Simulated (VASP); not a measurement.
Here is a VASP 6.6.1 calculation.

The input INCAR:

```
ALGO = Normal
EDIFF = 1E-7
ENCUT = 520
GGA = PE
ISIF = 2
ISMEAR = 0
IVDW = 12
LASPH = T
LCHARG = F
LREAL = F
LWAVE = F
NBANDS = 16
NELM = 100
PREC = Accurate
SIGMA = 0.05
```

KPOINTS

```
k-points
0
Gamma
  6 6 4
```

The input POSCAR:

```
HBr
1.0
    3.0600000000     -2.7200000000      0.0000000000
    3.0600000000      2.7200000000      0.0000000000
    0.0000000000      0.0000000000      5.6140000000
H Br
2 2
Direct
    0.9255896142      0.0649765578      0.8158579420
    0.0755896142      0.9149765578      0.3158579420
    0.7500000000      0.2500000000      0.0000000000
    0.2500000000      0.7500000000      0.5000000000
```

Potentials or basis: VASP PAW PBE potentials, release 64 (H, Br).

Command:

```sh
$ cat potpaw_PBE.64/H/POTCAR potpaw_PBE.64/Br/POTCAR > POTCAR
$ mpirun -np 1 vasp_std > vasp.out
```

(1) Estimate the pressure.

(2) Estimate the dispersion energy per atom.

(3) Predict the largest force.

(4) Estimate the band gap on the k mesh.

Answers

(1) 1.7 GPa.

(2) -0.106 eV.

(3) 1.670 eV/Å.

(4) 4.68 eV, direct.

Caveat: forces of over 1 eV/Å show positions far from the minimum, so gaps and moduli don't describe the material at rest.

Timing: the PBE+D3(BJ) single point behind this (4 atoms in its input) took 37 s (wall time) on one MPI rank of Intel Xeon 6975P-C (Granite Rapids). The host was shared with other jobs, which can slow a run.
